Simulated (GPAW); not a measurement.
Runs of GPAW 26.7.0 on Te. Symmetry: P3_121, No. 152, trigonal system. Conventional cell: a = 4.454 Å, b = 4.454 Å, c = 5.924 Å, α = 90.00°, β = 90.00°, γ = 120.00°. Te (site symmetry 2) has 2 Te at 2.86 Å as nearest neighbours. 

```csv
task,level,potentials or basis,spin,cell,k mesh,eigensolver,band path,band points,spin axis theta (degrees),spin axis phi (degrees),gap on the mesh (eV),pressure (GPa),largest force (eV/Å)
single point,TB-mBJ,"GPAW PAW data sets for LDA (gpaw-data 1.2.1), pw",off,as given,6 × 6 × 4,-,-,-,-,-,0.39,-,-
band structure,TPSS,"GPAW PAW data sets (gpaw-data 1.2.1), pw","SOC, no magnetisation",as given,5 × 5 × 3,davidson,"GMKGALHA,LM,KH",60,90,45,-,0.6,-
band structure,LDA,"the program's PAW data sets (release 1.2.1) made for this functional, other valence, pw",off,as given,5 × 5 × 3,-,"GMKGALHA,LM,KH",80,-,-,-,-4.4,0.02
relaxation of cell and atoms,r2SCAN+D3(BJ),"GPAW PAW data sets (gpaw-data 1.2.1), pw",off,relaxed,5 × 5 × 3,-,-,-,-,-,(a),0.0,0.02
```

Alike in all rows: cutoff (eV) 600; smearing fermi-dirac 0.05 eV.

Q: Fill in the values left out.

A: (a) 1.10.

Caveats: the PAW data sets were made with another functional, which shifts forces and pressure a little (some runs); spin-orbit coupling is left out, which moves the levels of the heavy elements (some runs); a model potential gives levels but no total energy (some runs); spin-orbit coupling was added after a scalar SCF, so levels and gaps hold it while energy, forces, pressure and moments don't (some runs); this program's spin-orbit splittings come out too wide for heavy elements (some runs); the real-space grid changes only in steps as the cell moves (some runs); an odd mesh through Γ misses points on the zone boundary, where band edges often lie (some runs).

A k mesh can miss the band edges, and rows without SOC leave out spin-orbit coupling on Te.

The runs don't all hold the same shells in valence.

Wall time of the runs with 3 atoms in the input: LDA band structure, 2.4 min; TB-mBJ single point, 3.7 min; TPSS band structure, 4.2 min; r2SCAN+D3(BJ) cell relaxation, 27 min. They ran on one thread of AMD EPYC 7B13 (Zen 3) or Intel Xeon Platinum 8375C (Ice Lake). This isn't a like-for-like benchmark. The hosts were shared with other jobs, which can slow a run.
